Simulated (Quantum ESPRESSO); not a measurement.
Moving the Hubbard U on Sc d in ScF3

```xyz
4
Lattice="4.0125 0.0000 0.0000 0.0000 4.0125 0.0000 0.0000 0.0000 4.0125" Properties=species:S:1:pos:R:3 pbc="T T T"
Sc    0.0000    0.0000    0.0000
F     0.0000    0.0000    2.0062
F     0.0000    2.0062    0.0000
F     2.0062    0.0000    0.0000
```

Kept alike: task Hubbard U by linear response; functional LDA; k mesh 4 × 4 × 4; occupations fermi-dirac, width 0.05 eV; no spin polarisation. Program: Quantum ESPRESSO, GBRV 1.5 LDA, cutoff 612 eV. The mesh is that of the run's cell of 4 atoms. No spin-orbit coupling.

| Hubbard U on Sc d, U (eV) | band gap (eV) |
| --- | --- |
| 0.0001 | 6.206 |
| 2 | 6.657 |
| 4 | 7.154 |
| 6 | 7.329 |
| 8 | 7.240 |

U acts here on a shell without spin polarisation. How U acts hangs on the program's projectors. A gap read on the mesh alone can miss an edge between its points.

Task: What does the Hubbard U on Sc d change here?

Result: The band gap runs from 6.206 (0.0001) to 7.329 eV (6).

Cost: 5 timed runs behind this (inputs of 4 atoms) took 2 to 2.2 min of wall time each (median 2 min), on 4 MPI ranks of Intel Xeon at 2.5 GHz (Skylake/Cascade Lake). The hosts were shared with other jobs, which can slow a run. Quantum ESPRESSO was version 7.5.
